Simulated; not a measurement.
# CsCdN3O6: gradients before and after relaxing the atoms

Start: an entry of the Crystallography Open Database (COD).

```cif
data_structure
_symmetry_space_group_name_H-M 'P 1'
_symmetry_Int_Tables_number 1
_cell_length_a 5.4565
_cell_length_b 5.4565
_cell_length_c 5.4565
_cell_angle_alpha 90.205
_cell_angle_beta 90.205
_cell_angle_gamma 90.205
_cell_volume 162.46
loop_
_atom_site_label
_atom_site_type_symbol
_atom_site_fract_x
_atom_site_fract_y
_atom_site_fract_z
_atom_site_occupancy
Cs1 Cs 0.55530 0.55530 0.55530 1
Cd2 Cd 0.01940 0.01940 0.01940 1
N3 N 0.03950 0.08980 0.48510 1
N4 N 0.48510 0.03950 0.08980 1
N5 N 0.08980 0.48510 0.03950 1
O6 O 0.86990 0.00420 0.60950 1
O7 O 0.60950 0.86990 0.00420 1
O8 O 0.00420 0.60950 0.86990 1
O9 O 0.24970 0.07700 0.57150 1
O10 O 0.57150 0.24970 0.07700 1
O11 O 0.07700 0.57150 0.24970 1
```

Atom numbers follow the list; atoms alike are taken as one site, whose name carries the number of the first.

All values are calculated (DFT, PBE, plane waves and PAW, scalar-relativistic, 420 eV cutoff, Γ-centred 4×4×4 k-points, Fermi–Dirac smearing 0.02 eV), not measured.

The largest force at the start is 2.1 eV/Å. Relaxing the ions at fixed cell moves them by 0.357 Å at most (atom 7, O) and 0.203 Å rms.

| site | atom | moved (Å) | first shell before | first shell after | V_zz before (10²¹ V/m²) | η before |
| --- | --- | --- | --- | --- | --- | --- |
| Cs | 1 | 0.003 | 12 O at 3.00–3.48 Å | 12 O at 3.13–3.29 Å | -8.56 | 0.00 |
| Cd | 2 | 0.006 | 6 O at 2.38–2.77 Å; also 3 N at 2.57 Å | 6 O at 2.46–2.69 Å, 3 N at 2.48 Å | -6.68 | 0.00 |
| N | 3 | 0.123 | 2 O at 1.24 Å, angle 117° | 2 O at 1.25–1.26 Å, angle 116° | -10.27 | 0.25 |
| O6 | 6 | 0.357 | 1 N at 1.24 Å | 1 N at 1.26 Å | -17.04 | 0.67 |
| O9 | 9 | 0.090 | 1 N at 1.24 Å | 1 N at 1.25 Å | -18.22 | 0.59 |

(1) How do the gradients change?

Answers

(1) 

```json
{"site": "Cs", "atom": "1", "V_zz after": "-0.28", "η after": "0.00", "change of V_zz": "+8.28"}
{"site": "Cd", "atom": "2", "V_zz after": "-2.79", "η after": "0.00", "change of V_zz": "+3.89"}
{"site": "N", "atom": "3", "V_zz after": "-9.98", "η after": "0.22", "change of V_zz": "+0.29"}
{"site": "O6", "atom": "6", "V_zz after": "-16.93", "η after": "0.77", "change of V_zz": "+0.11"}
{"site": "O9", "atom": "9", "V_zz after": "-18.46", "η after": "0.58", "change of V_zz": "-0.24"}
```

The largest change of V_zz is on Cs, from -8.56 to -0.28. In per cent, |V_zz| changes by -97 on Cs, -58 on Cd, -3 on N, -1 to +1 on O (all sites that start above 0.5).

Without spin–orbit coupling (the program notes it for Cd and Cs) the gradients can shift by some per cent, and by up to a factor of two, as the program warns.

Cost: of two timed runs behind this (inputs of 11 atoms), the shorter took 19 s of wall time and the longer 91 s, on one thread of Arm Neoverse V2. Launch command: `dft run input.yaml --threads 1 --pin off --max-ram 2560MiB --backend cpu --events-out ev --progress --plain --runs-dir out`. The hosts were shared, and the program was a development build.
